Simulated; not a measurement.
## HfCo under pressure

All numbers below come from DFT PBE, scalar-relativistic, plane waves, PAW. Run with 420 eV cutoff, 14×14×14 k-mesh, Gaussian smearing of 0.10 eV, collinear spin.

The relaxed crystal:

```yaml
crystal:
  lattice:
    - [3.16849, 0.00000, 0.00000]
    - [0.00000, 3.16849, 0.00000]
    - [0.00000, 0.00000, 3.16849]
  atoms:
    - { symbol: Hf, position: [0.50000, 0.50000, 0.50000] }
    - { symbol: Co, position: [0.00000, 0.00000, 0.00000] }
```

Cell and atoms are relaxed at each pressure within the symmetry of the start, at zero temperature, so transitions that lower the symmetry aren't seen. The k-mesh given is that at zero pressure and may differ at others. a, b and c are the lengths of the cell vectors above.

Spin-orbit coupling is left out, which matters for the bands and energies of heavy elements. Starting moments were lost in some runs.

Pressures computed: -1, 1, 4, 12, 25, 50, 90 GPa.

At which pressure does the cell have a = 2.851, b = 2.851 and c = 2.851 Å?

About 90 GPa, where V/V0 = 0.728.

Run times: 8 of the runs behind this (inputs of 2 atoms) needed 26 to 62 s of wall time each (median 50 s), on one thread of Intel Xeon Platinum 8259CL (Skylake/Cascade Lake), where recorded. Among them: PBE cell relaxation, 62 s. Some hosts were shared, so the times are rough. The program was a development build.
